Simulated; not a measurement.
**Notes on CaCuO$_{2}$**

```
Ca Cu O
1.0
     3.95101    0.00000    0.00000
     0.00000    7.90203    0.00000
     0.00000    0.00000    3.25551
Ca Cu O
2 2 4
Direct
  0.50000 0.25000 0.50000
  0.50000 0.75000 0.50000
  0.00000 0.00000 0.00000
  0.00000 0.50000 0.00000
  0.00000 0.25000 0.00000
  0.00000 0.75000 0.00000
  0.50000 0.00000 0.00000
  0.50000 0.50000 0.00000
```

Single point with r2SCAN, collinear spin. Cutoff 500 eV, PAW datasets, 5×3×6 Γ-centred k mesh, gaussian filling (width 0.0275 eV).

No atom carries over 0.3 μB, and the net moment is 0.13 μB a cell; the state need not be the lowest.

**Question.** Describe some of the short contacts.

**Answer.** Cu–O at 1.98 Å: least valence density 0.59 e/Å³ and ELF 0.20 there. Ca–O at 2.56 Å: least valence density 0.17 e/Å³ and ELF 0.06 there. These are pseudo-fields; inside the PAW spheres they differ from the all-electron ones.

**Question.** Where is the largest force?

**Answer.** The largest is on O6 (and as large on other atoms): 0.08 eV/Å, components (0.00, -0.08, 0.00). It makes 180° with the line to a nearest neighbour, Cu3 at 1.98 Å, pointing away from it.

**Question.** What happens at the Fermi level?

**Answer.** It is a metal, with about 1.8 states/eV a cell as the mean within 0.25 eV of the Fermi level, mostly Cu d (50 %) and O p (40 %).

**Question.** Is it stable against the elements?

**Answer.** -1.95 eV an atom against the elements' usual phases (free molecules for gases, crystals otherwise, with no correction for O₂ or N₂), so it is bound against them; other compounds may still compete. Relaxing would lower it.

**Question.** Give the Bader charges.

**Answer.** Bader charges in e: Ca +1.60, Cu +0.95, O -1.28. In the mean Ca gives up most and O takes most.

**Question.** Is the cell too large or too small?

**Answer.** The pressure is -10.7 GPa (compression positive), so with the atoms held at these fractions the cell would first shrink. The principal stresses -13.2, -12.7, -6.3 GPa differ, so its shape would change too.

Origin: a database entry at a rescaled volume. Caveats: the state breaks the symmetry of the cell; the k mesh is coarse if the cell is a metal; atoms or cell far from equilibrium.

The run behind this (8 atoms in its input) needed 5.8 min on one thread (processor not recorded). The program was a development build.
